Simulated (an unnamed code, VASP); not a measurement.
One calculation of Fe, two programs

The input INCAR:

```
SYSTEM = Fe
ALGO = Normal ; EDIFF = 1E-6
ENCUT = 520 ; GGA = PE
ISIF = 2 ; ISMEAR = -1
LASPH = .TRUE. ; LCHARG = .FALSE.
LREAL = .FALSE. ; LWAVE = .FALSE.
NBANDS = 15 ; NELM = 60
PREC = Accurate ; SIGMA = 0.08
```

KPOINTS

```
k-points
0
G
  17 17 10
  0 0 0
```

File POSCAR:

```
Fe
1.0
    2.4661896480      0.0000000000      0.0000000000
   -1.2330948240      2.1357828857      0.0000000000
    0.0000000000      0.0000000000      3.8924920371
Fe
2
Direct
    0.3333333333      0.6666666667      0.2500000000
    0.6666666667      0.3333333333      0.7500000000
```

Input for the unnamed code:

```yaml
crystal:
  lattice:
    - [2.466189648, 0.0, 0.0]
    - [-1.233094824, 2.1357828857, 0.0]
    - [0.0, 0.0, 3.8924920371]
  atoms:
    - { symbol: Fe, position: [0.3333333333, 0.6666666667, 0.25] }
    - { symbol: Fe, position: [0.6666666667, 0.3333333333, 0.75] }
kpoints:
  mp_grid: { grid: [17, 17, 10] }
  band_path:
    path:
      - [0.0, 0.0, 0.0]
      - [0.5, 0.0, 0.0]
      - [0.3333333333, 0.3333333333, 0.0]
      - [0.0, 0.0, 0.0]
      - [0.0, 0.0, 0.5]
      - [0.5, 0.0, 0.5]
      - [0.3333333333, 0.3333333333, 0.5]
      - [0.0, 0.0, 0.5]
      - [0.5, 0.0, 0.5]
    npoints: 5
scf:
  occupations: { method: fermi_dirac, width: 0.08 }
hamiltonian:
  xc: pbe
  pseudopotentials: { kind: all_electron, lapw: { basis_error: 0.00025 } }
output:
  forces: true
  stress: true
  eigenvalues: true
```

Change from the starting cell: volume scaled by 1.04.

Alike in both runs: task single point; functional PBE; k mesh 17 × 17 × 10; occupations fermi-dirac, width 0.08 eV; no spin polarisation.

|  | VASP | unnamed code |
| --- | --- | --- |
| version | VASP 6.6.1 | unnamed code |
| potentials or method | VASP PAW PBE potentials, release 64 (Fe) | all-electron LAPW, scalar-relativistic |
| plane-wave cutoff (eV) | 520 | see its input |

The unnamed code gave:

* pressure (GPa): -1.3
* largest component of the traceless stress (GPa): 0.50

Question: What did VASP give for the same quantities?

Answer: Pressure (GPa): -1.8; largest component of the traceless stress (GPa): 0.40.

The unnamed code ran all-electron here, so the differences hold the error of VASP's frozen core and of both bases.

Caveats: the run has no spin polarisation. Spin polarisation is off, so any magnetic state and its effect on volume and gap are missing.

Run times:

|  | unnamed code | VASP |
| --- | --- | --- |
| wall time | 57 s | not given |
| run on | 1 thread | 1 core |
| processor | Arm Neoverse V1 | Intel Xeon Platinum 8488C (Sapphire Rapids) |
| launch command | `dft run input.yaml --threads 1 --pin off --max-ram 3072MiB --backend cpu --events-out ev --progress --plain --runs-dir out` | `mpirun -np 1 vasp_std > vasp.out` |

Each run was timed once on a shared host, so it is rough. A time includes anything else that the run computed. The unnamed code was a development build. These times show the scale of the cost.
